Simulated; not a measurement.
# InTe (Pm-3m): further runs

Runs on InTe. Level: HSE06 form with a typed share of exact exchange. Tasks: single point.

Everything below comes from runs of the program. Logs are shortened: lines on timing, memory, paths and dates and some standing lists are left out, and cuts for length are marked.

## Step 1: The crystal as given

The structure is cubic, space group Pm-3m (No. 221). Conventional cell: a = 3.882 Å, b = 3.882 Å, c = 3.882 Å, α = 90.00°, β = 90.00°, γ = 90.00°. Te (site symmetry m-3m) is surrounded by 8 In at 3.36 Å. Around In (site symmetry m-3m) lie 8 Te at 3.36 Å.

The cell comes from a database or a generator and needn't be the stable form of this composition.

## Step 2: Single point, HSE06 form with a typed share of exact exchange

Input file input.yaml:

```yaml
crystal:
  lattice:
    - [3.882356, 0.0, 0.0]
    - [0.0, 3.882356, 0.0]
    - [0.0, 0.0, 3.882356]
  atoms:
    - { symbol: Te, position: [0.5, 0.5, 0.5] }
    - { symbol: In, position: [0.0, 0.0, 0.0] }
hamiltonian:
  xc: { exchange: pbe, correlation: pbe, exx: { coeff: 0.25, omega: 0.1 } }
  pseudopotentials: { kind: paw }
kpoints:
  mp_grid: { grid: [4, 4, 4] }
scf:
  occupations: { method: fermi_dirac, width: 0.05 }
output:
  forces: true
  stress: true
  eigenvalues: true
  write_density: true
  write_potential: true
  elf: true
  volumetric_format: npy
```

Potentials or basis: built-in PAW.

Launch:

```bash
$ dft run input.yaml --threads 2 --pin off --max-ram 5632MiB --backend cpu --events-out ev --progress --plain --runs-dir out
```

What it wrote:

```text
Warning: output.stress: scf.convergence.dr2_threshold = 1e-7 eV (the SCF's general default) is looser than the 2e-10 eV advised for a printed stress (1e-10 eV for each atom of the cell: 2). What an SCF threshold leaves in a stress goes as its square root, and in the free energy as the threshold itself, and one threshold admits the most on a small cell: of the crystals measured, under no hybrid functional and no lock of the moments, on runs that ended without the residual-converged pass, on stresses that held no estimate of that error, the worst erred by over 100 MPa in a component at 1e-7 eV an atom and by under 5 at 1e-10. Set scf.convergence.dr2_threshold to 2e-10 eV or tighter. The threshold is an SCF's pass mark: one that does not reach it within its budget of iterations ends unconverged, or closes short of it on a stop that the run arms, and scf.convergence.dr2_threshold's page says what that costs each kind of run
Warning: output.stress: scf.exx.energy_threshold = 1e-6 eV is looser than the 2e-8 eV advised for a stress under a hybrid functional (1e-8 eV for each atom of the cell: 2). Every SCF of the exchange loop can meet its threshold on dr2 while the loop round them stops early: no threshold on dr2 bounds what that leaves in the stress. Set scf.exx.energy_threshold to 2e-8 eV or tighter. The threshold is the loop's pass mark: a loop that does not reach it within its budget of cycles ends unconverged, and scf.exx.energy_threshold's page has the law
Warning: RAYON_NUM_THREADS=2 ignored (pool sized by the plan → 2); use --threads N
exact exchange: scf.exx.singularity resolves to wigner_seitz, which cuts the screened interaction at the faces of the exchange supercell's Wigner-Seitz cell, so that each pair interacts once, at the shortest of its separations (the periodic images that this leaves out come, for a point-like exchange hole, to about 0.043 eV on a filled level). The cut falls within the interaction's reach, and what an exchange supercell this small leaves in the energy, the band gaps and, where it is computed, the pressure is not bounded here. The exchange supercell (the smallest cell that an SCF of this deck is solved on times the 4×4×4 mesh of the exchange sum) has its nearest image at L = 15.53 Å, 1.55 times the interaction's range 1/ω = 10.00 Å. A denser mesh of the exchange sum (kpoints.mp_grid; where a k-mesh is refused, the cell repeated along its short axes), shrinks what is left. The k-mesh (kpoints.mp_grid) can leave an error of its own, as it does under a semilocal functional: two runs of this structure under PBE, one on that k-mesh and one on a denser one or on the cell repeated (per cell), show about how large it is in the energy; in a metal the hybrid's can be larger than they show. Converge the k-mesh under the hybrid itself. See scf.exx.q_mesh
Engine: dft, x86_64-unknown-linux-gnu
Pseudopotentials: kind: paw
Pseudopotential: Te, paw, valence charge 16, recommended cutoff 420 eV (normal), Te.paw
Pseudopotential: In, paw, valence charge 13, recommended cutoff 420 eV (normal), In.paw
Functional definition: unnamed
  parameter a_1 = 0.25
  parameter omega_1 = 0.1/angstrom
  exchange = pbe_x + (-a_1)*pbe_x_sr(omega_1) + a_1*exact_x_sr(omega_1)
  correlation = pbe_c
Crystal: 2 atoms, lattice volume = 58.518 Å³
Basis set: ecut = 420 eV, 1189 PW (Γ), exchange–correlation on 54×54×54 points (8 copies of the dense FFT grid, shifted against one another)
Bands: 19, of which v1, the nominal top of the filled ones, is band 15 counted from 1 (14 counted from 0)
Symmetry: 48 space group operations
Space group: Pm-3m (ITA 221), of the structure as read, at distance tolerance 3.9e-5 Å
k-points: 10 of 64
Non-local potential: Te, projectors of the file, l = 0: 2, l = 1: 2, l = 2: 2, l = 3: 2
Non-local potential: In, projectors of the file, l = 0: 2, l = 1: 2, l = 2: 2, l = 3: 2
PAW form: soft (Blöchl's): semilocal exchange-correlation on the pseudo side does not see the compensation charge
PAW frozen core: Te, regenerated for the run's functional, and the local potential with it (the file was generated under x = pbe(κ = 0.804, μ = 0.2195149727645171), c = pbe(β = 0.06672455060314922))
PAW frozen core: In, regenerated for the run's functional, and the local potential with it (the file was generated under x = pbe(κ = 0.804, μ = 0.2195149727645171), c = pbe(β = 0.06672455060314922))
PAW one-centre angular grid: Te, 590 points (default); XC on 64 Gauss nodes
PAW one-centre angular grid: In, 590 points (default); XC on 64 Gauss nodes
Initial density: superposition of atomic densities (neutral atoms: chi_scale 0, normalization atom), corrected by the library's trained network
Initial wavefunctions: pseudopotential atomic-orbital guess
Functional: x = pbe(κ = 0.804, μ = 0.2195149727645171), c = pbe(β = 0.06672455060314922), warm-up for x = pbe(κ = 0.804, μ = 0.2195149727645171) + 0.25 (exact − pbe) at short range (hse, ω = 0.1 Å⁻¹), c = pbe(β = 0.06672455060314922)
SCF iter   1: F=—  HF=-12577.889901 eV  |F-HF|=—  |Δ(HF+E_count)|=         —  Δρ=1.10e-3  dr2=2.91e-4  ethr=1.77e-3  ⟨swp⟩=8.3  Hψ=761  notcnv=0
preconditioner: auto → none  [insulator: Δε(μ)=0.183 eV  Ē_g=14.073 eV  σ=0.050 eV  W_gap=0.66  n_scr=18 (ndim 8)  ℏωp=21.2 eV  f_vac=0.000  D(μ)=1.85/eV (n_scr^D=18)]
SCF iter   2: F=—  HF=-12577.890749 eV  |F-HF|=—  |Δ(HF+E_count)|=   8.48e-4  Δρ=4.77e-4  dr2=5.47e-5  ethr=1.00e-6  ⟨swp⟩=4.8  Hψ=663  notcnv=0
SCF iter   3: F=—  HF=-12577.890849 eV  |F-HF|=—  |Δ(HF+E_count)|=   9.93e-5  Δρ=1.29e-4  dr2=9.30e-6  ethr=1.89e-7  ⟨swp⟩=3.1  Hψ=391  notcnv=0
iter 4 solved again at ethr=1.87e-9 eV; its pass at ethr=3.21e-8 eV (dr2=5.41e-7 eV) is discarded
SCF iter   4: F=—  HF=-12577.890852 eV  |F-HF|=—  |Δ(HF+E_count)|=   3.27e-6  Δρ=2.27e-5  dr2=5.49e-7  ethr=1.87e-9  ⟨swp⟩=3.3  Hψ=831  notcnv=0
SCF iter   5: F=—  HF=-12577.890852 eV  |F-HF|=—  |Δ(HF+E_count)|=   4.78e-8  Δρ=5.70e-6  dr2=7.84e-9  ethr=1.87e-9  ⟨swp⟩=3.1  Hψ=379  notcnv=0
SCF iter   6: F=-12577.890852 eV  HF=-12577.890852 eV  |F-HF|=4.00e-10  |Δ(HF+E_count)|=   2.35e-8  Δρ=1.25e-6  dr2=8.11e-10  ethr=2.70e-11  ⟨swp⟩=4.0  Hψ=525  notcnv=0
SCF 1 converged in 6 iterations: F = -12577.890852 eV  dr2 = 8.11e-10
Initial density: handed on by an earlier stage of this run
Initial wavefunctions: those handed on with the density
Functional: x = pbe(κ = 0.804, μ = 0.2195149727645171) + 0.25 (exact − pbe) at short range (hse, ω = 0.1 Å⁻¹), c = pbe(β = 0.06672455060314922)
Exchange kernel: α = 0.2500, screened, ω = 0.1000 Å⁻¹, Wigner–Seitz truncation, v(0) = 3172.0592 eV·Å³, q-mesh 4×4×4, nearest image of the exchange supercell L = 15.53 Å, pair-density grid 18×18×18, without the augmentation charges, whose exchange is taken in its separable form by FFT convolution over the k-point mesh (sized by the pseudopotential files, 25×25×25 at the most), smooth part of the exact exchange by density-matrix convolution
Frozen-core exchange: fock
iter 1 solved again at ethr=5.94e-5 eV; its pass at ethr=1.00e-1 eV (dr2=1.72e-2 eV) is discarded
SCF iter   1: F=—  HF=-12586.089724 eV  |F-HF|=—  |Δ(HF+E_count)|=         —  Δρ=5.36e-3  dr2=2.57e-2  ethr=5.94e-5  ⟨swp⟩=4.2  Hψ=1013  notcnv=0
preconditioner: auto → none  [insulator: Δε(μ)=0.358 eV  Ē_g=16.273 eV  σ=0.050 eV  W_gap=0.58  n_scr=18 (ndim 8)  ℏωp=21.2 eV  f_vac=0.000  D(μ)=2.24/eV (n_scr^D=18)]
SCF iter   2: F=—  HF=-12586.093433 eV  |F-HF|=—  |Δ(HF+E_count)|=   3.71e-3  Δρ=2.20e-3  dr2=3.97e-3  ethr=5.84e-5  ⟨swp⟩=3.0  Hψ=409  notcnv=0
SCF iter   3: F=—  HF=-12586.095893 eV  |F-HF|=—  |Δ(HF+E_count)|=   2.46e-3  Δρ=7.37e-4  dr2=1.26e-3  ethr=6.90e-6  ⟨swp⟩=3.0  Hψ=373  notcnv=0
SCF iter   4: F=—  HF=-12586.096185 eV  |F-HF|=—  |Δ(HF+E_count)|=   2.92e-4  Δρ=1.87e-4  dr2=8.35e-5  ethr=2.56e-6  ⟨swp⟩=3.5  Hψ=412  notcnv=0
SCF iter   5: F=-12586.096287 eV  HF=-12586.096291 eV  |F-HF|=4.87e-6  |Δ(HF+E_count)|=   1.06e-4  Δρ=1.21e-4  dr2=1.11e-5  ethr=7.70e-8  ⟨swp⟩=3.9  Hψ=507  notcnv=0
SCF 2 stopped early in 5 iterations: F = -12586.096287 eV  dr2 = 1.11e-5
hybrid outer 1: dexx = +1.810e-2 eV, tail = 8.40e-5 eV
Exchange kernel: α = 0.2500, screened, ω = 0.1000 Å⁻¹, Wigner–Seitz truncation, v(0) = 3172.0592 eV·Å³, q-mesh 4×4×4, nearest image of the exchange supercell L = 15.53 Å, pair-density grid 18×18×18, without the augmentation charges, whose exchange is taken in its separable form by FFT convolution over the k-point mesh (sized by the pseudopotential files, 25×25×25 at the most), smooth part of the exact exchange by density-matrix convolution
Frozen-core exchange: fock
SCF iter   1: F=—  HF=-12586.096232 eV  |F-HF|=—  |Δ(HF+E_count)|=         —  Δρ=8.29e-5  dr2=3.81e-6  ethr=1.45e-6  ⟨swp⟩=3.5  Hψ=421  notcnv=0
preconditioner: auto → none  [insulator: Δε(μ)=0.344 eV  Ē_g=16.291 eV  σ=0.050 eV  W_gap=0.51  n_scr=18 (ndim 8)  ℏωp=21.2 eV  f_vac=0.000  D(μ)=1.95/eV (n_scr^D=18)]
SCF iter   2: F=—  HF=-12586.096233 eV  |F-HF|=—  |Δ(HF+E_count)|=   6.25e-7  Δρ=2.01e-5  dr2=2.67e-7  ethr=1.24e-8  ⟨swp⟩=4.1  Hψ=474  notcnv=0
SCF iter   3: F=—  HF=-12586.096233 eV  |F-HF|=—  |Δ(HF+E_count)|=   1.23e-7  Δρ=1.01e-5  dr2=6.02e-8  ethr=8.40e-10  ⟨swp⟩=3.5  Hψ=405  notcnv=0  defer=1
SCF iter   4: F=—  HF=-12586.096233 eV  |F-HF|=—  |Δ(HF+E_count)|=   9.01e-9  Δρ=4.17e-6  dr2=2.01e-8  ethr=2.07e-10  ⟨swp⟩=4.0  Hψ=477  notcnv=0  defer=1
SCF iter   5: F=-12586.096233 eV  HF=-12586.096233 eV  |F-HF|=4.04e-10  |Δ(HF+E_count)|=   8.79e-9  Δρ=7.68e-7  dr2=3.77e-10  ethr=6.62e-11  ⟨swp⟩=3.4  Hψ=426  notcnv=0  defer=1
SCF 3 converged in 5 iterations: F = -12586.096233 eV  dr2 = 3.77e-10
  Residual-converged pass: ⟨swp⟩=3.0  Hψ=448  notcnv=0  max |occ|·‖R‖ = 2.2e-6 eV (tolerance 2.4e-6 eV)  dr2=3.46e-10  dr2_onsite=9.46e-11  max |Δocc| = 7.5e-13
hybrid outer 2: dexx = +1.523e-6 eV, tail = 9.32e-9 eV, Δε = 9.59e-3 eV (about 1.96e-4 eV left of the loop's levels)
hybrid SCF converged: 2 outer / 10 inner (+6 warm-up), last move |dexx| = 1.52e-6 eV, tail = 9.32e-9 eV
Stability not checked: this state was not tested for a lower state beside it, because the functional holds exact exchange (a hybrid, or Hartree-Fock), whose exchange loop this test does not read (fock_operator; see scf.lower_state_search)
Free energy (F): -12586.096233 eV
Frozen-core exchange: fock
Harris-Foulkes:  -12586.096233 eV  (|F-HF|=4.04e-10)
Internal energy: -12586.082394 eV  (E = F + TS)
E sigma→0 (E₀):  -12586.089313 eV
Entropy (-TS):   -0.013839 eV (-6.920 meV/atom)
Fermi energy:    9.437029 eV
--- Per-component energies (eV) ---
  E_band       = -335.761347
  E_kinetic    = 420.231763
  E_local      = -2222.288085  (includes V_loc(G=0)·N_el)
  E_nonlocal   = 54.923702
  E_hartree    = 1178.919934
  E_xc         = -266.220746
  E_vxc        = -160.117826  (∫ρ·V_xc dr)
  E_exx        = -83.014770  (= α·E_x^exact, valence–valence)
  E_paw        = -8814.061444  (= ΣΔE_a)
  E_vpaw       = -620.322512  (= ΣTr[D̂ρ^β])
  E_aug_tail   = -0.000176  (compensation charges beyond the density's cutoff)
  E_ewald      = -2854.920059
  E_core_change = 0.347486  (= ΣΔE_core)
  E_smearing   = -0.013839  (= −TS)
  E_closure    = 0.000001  (closes the sum)
  Σ components = -12586.096233   (vs F -12586.096233, Δ=-1.82e-12)
--- Forces (eV/Å), atoms counted from 1 ---
  atom   1  Te     0.00000000     0.00000000     0.00000000
  atom   2  In    -0.00000000     0.00000000    -0.00000000
  max |Σ_I F_I| component: 9.86e-31 eV/Å
--- Stress (GPa, compression-positive) ---
       -0.672654       0.000000       0.000000
        0.000000      -0.672654       0.000000
        0.000000       0.000000      -0.672654
  P = ⅓ Tr σ = -0.6727 GPa (-6.727 kbar)
--- Band table (eV; the first three rows and the last of 10) ---
  k-point 0: bands = ["-29.9886", "-29.9886", "-29.9843", "-29.9843", "-29.9843", "-7.3129", "-7.3129", "-7.2281", "-7.2281", "-7.2281", "-4.2382", "5.8398", "7.6215", "7.6215", "7.6215", "14.1258", "14.1258", "17.6373", "17.6373"]
  k-point 1: bands = ["-29.9885", "-29.9855", "-29.9851", "-29.9851", "-29.9842", "-7.3099", "-7.2735", "-7.2461", "-7.2461", "-7.2268", "-3.7747", "3.3702", "8.2226", "8.2226", "8.9997", "14.5227", "14.6568", "15.6782", "15.6782"]
  k-point 2: bands = ["-29.9886", "-29.9860", "-29.9860", "-29.9840", "-29.9821", "-7.3071", "-7.2641", "-7.2641", "-7.2347", "-7.2255", "-3.1199", "1.5821", "9.0949", "9.0949", "11.2823", "11.3522", "13.8475", "13.8475", "15.6860"]
  k-point 9: bands = ["-29.9872", "-29.9872", "-29.9872", "-29.9795", "-29.9795", "-7.3066", "-7.3066", "-7.3066", "-7.1792", "-7.1792", "-1.6181", "6.1528", "6.1528", "6.1528", "6.7577", "9.6017", "9.6017", "9.6017", "25.3263"]
```

Wall time 15 s (2 threads of Intel Xeon Platinum 8223CL at 3.00GHz (Skylake/Cascade Lake), shared host); peak memory 0.92 GiB.

Results:

- Free energy: -12586.0962 eV
- Pressure: -0.7 GPa
- Band gap on the k mesh: none (metal or under the smearing width)

Caveat: the k mesh is coarse (spacing up to 0.40 Å⁻¹), so the values aren't converged, least of all with exact exchange; the PAW data sets come from PBE, with cores solved anew for the run's functional, which leaves a small shift of forces and pressure; the thresholds are loose for stress. The run has no spin-orbit coupling, so splittings on Te are missing.

## Step 3: Single point, HSE06 form with a typed share of exact exchange

input.yaml: that of step 2 with these lines changed.

```diff
@@ -9,3 +9,6 @@
 hamiltonian:
-  xc: { exchange: pbe, correlation: pbe, exx: { coeff: 0.25, omega: 0.1 } }
+  xc:
+    exchange: pbe
+    correlation: pbe
+    exx: { coeff: 0.25, omega: 0.15 }
   pseudopotentials: { kind: paw }
@@ -19,5 +22 @@
   eigenvalues: true
-  write_density: true
-  write_potential: true
-  elf: true
-  volumetric_format: npy
```

Potentials or basis: built-in PAW.

Launch:

```bash
$ dft run input.yaml --threads 2 --pin off --max-ram 5632MiB --backend cpu --events-out ev --progress --plain --runs-dir out
```

What it wrote:

```text
Warning: output.stress: scf.convergence.dr2_threshold = 1e-7 eV (the SCF's general default) is looser than the 2e-10 eV advised for a printed stress (1e-10 eV for each atom of the cell: 2). What an SCF threshold leaves in a stress goes as its square root, and in the free energy as the threshold itself, and one threshold admits the most on a small cell: of the crystals measured, under no hybrid functional and no lock of the moments, on runs that ended without the residual-converged pass, on stresses that held no estimate of that error, the worst erred by over 100 MPa in a component at 1e-7 eV an atom and by under 5 at 1e-10. Set scf.convergence.dr2_threshold to 2e-10 eV or tighter. The threshold is an SCF's pass mark: one that does not reach it within its budget of iterations ends unconverged, or closes short of it on a stop that the run arms, and scf.convergence.dr2_threshold's page says what that costs each kind of run
Warning: output.stress: scf.exx.energy_threshold = 1e-6 eV is looser than the 2e-8 eV advised for a stress under a hybrid functional (1e-8 eV for each atom of the cell: 2). Every SCF of the exchange loop can meet its threshold on dr2 while the loop round them stops early: no threshold on dr2 bounds what that leaves in the stress. Set scf.exx.energy_threshold to 2e-8 eV or tighter. The threshold is the loop's pass mark: a loop that does not reach it within its budget of cycles ends unconverged, and scf.exx.energy_threshold's page has the law
Warning: RAYON_NUM_THREADS=2 ignored (pool sized by the plan → 2); use --threads N
exact exchange: scf.exx.singularity resolves to wigner_seitz, which cuts the screened interaction at the faces of the exchange supercell's Wigner-Seitz cell, so that each pair interacts once, at the shortest of its separations (the periodic images that this leaves out come, for a point-like exchange hole, to about 0.001 eV on a filled level). The cut falls within the interaction's reach, and what an exchange supercell this small leaves in the energy, the band gaps and, where it is computed, the pressure is not bounded here. The exchange supercell (the smallest cell that an SCF of this deck is solved on times the 4×4×4 mesh of the exchange sum) has its nearest image at L = 15.53 Å, 2.33 times the interaction's range 1/ω = 6.67 Å. A denser mesh of the exchange sum (kpoints.mp_grid; where a k-mesh is refused, the cell repeated along its short axes), shrinks what is left. The k-mesh (kpoints.mp_grid) can leave an error of its own, as it does under a semilocal functional: two runs of this structure under PBE, one on that k-mesh and one on a denser one or on the cell repeated (per cell), show about how large it is in the energy; in a metal the hybrid's can be larger than they show. Converge the k-mesh under the hybrid itself. See scf.exx.q_mesh
[... 89 lines left out ...]
--- Stress (GPa, compression-positive) ---
       -0.703318       0.000000      -0.000000
       -0.000000      -0.703318       0.000000
        0.000000       0.000000      -0.703318
  P = ⅓ Tr σ = -0.7033 GPa (-7.033 kbar)
--- Band table (eV; the first three rows and the last of 10) ---
  k-point 0: bands = ["-29.9062", "-29.9062", "-29.9018", "-29.9018", "-29.9018", "-7.1993", "-7.1993", "-7.1148", "-7.1148", "-7.1148", "-4.1405", "5.9353", "7.7087", "7.7087", "7.7087", "14.0560", "14.0560", "17.5407", "17.5407"]
  k-point 1: bands = ["-29.9062", "-29.9031", "-29.9026", "-29.9026", "-29.9017", "-7.1965", "-7.1601", "-7.1329", "-7.1329", "-7.1136", "-3.6779", "3.4727", "8.3015", "8.3015", "9.0387", "14.4297", "14.5805", "15.5880", "15.5880"]
  k-point 2: bands = ["-29.9062", "-29.9035", "-29.9035", "-29.9015", "-29.8998", "-7.1936", "-7.1508", "-7.1508", "-7.1213", "-7.1123", "-3.0257", "1.6919", "9.1564", "9.1564", "11.2335", "11.2963", "13.7784", "13.7784", "15.6047"]
  k-point 9: bands = ["-29.9048", "-29.9048", "-29.9048", "-29.8969", "-29.8969", "-7.1932", "-7.1932", "-7.1932", "-7.0659", "-7.0659", "-1.5237", "6.2390", "6.2390", "6.2390", "6.8385", "9.5354", "9.5354", "9.5354", "25.2327"]
```

It took 16 s on 2 threads of Intel Xeon Platinum 8223CL at 3.00GHz (Skylake/Cascade Lake), shared host; peak memory 0.92 GiB.

Results:

| Property | Result |
| --- | --- |
| Free energy | -12586.1014 eV |
| Pressure | -0.7 GPa |
| Band gap on the k mesh | none (metal or under the smearing width) |

Levels at points of the mesh, in eV from the Fermi level:
| k point | band 10 | band 11 | band 12 | band 13 | band 14 | band 15 | band 16 | band 17 | band 18 | band 19 |
| --- | --- | --- | --- | --- | --- | --- | --- | --- | --- | --- |
| (0.00, 0.00, 0.00) | -16.56 | -13.59 | -3.51 | -1.74 | -1.74 | -1.74 | 4.61 | 4.61 | 8.09 | 8.09 |
| (0.00, 0.00, -0.50) | -16.56 | -12.47 | -7.76 | -0.29 | -0.29 | 1.79 | 1.85 | 4.33 | 4.33 | 6.16 |
| (0.00, -0.50, -0.50) | -16.52 | -11.49 | -5.10 | -5.10 | -4.51 | 0.35 | 5.75 | 5.75 | 6.31 | 7.08 |
| (-0.50, -0.50, -0.50) | -16.51 | -10.97 | -3.21 | -3.21 | -3.21 | -2.61 | 0.09 | 0.09 | 0.09 | 15.79 |

Caveat: the k mesh is coarse (spacing up to 0.40 Å⁻¹), so the values aren't converged, least of all with exact exchange; the PAW data sets come from PBE, with cores solved anew for the run's functional, which leaves a small shift of forces and pressure; the thresholds are loose for stress.

(Continued in part 2 of 2.)
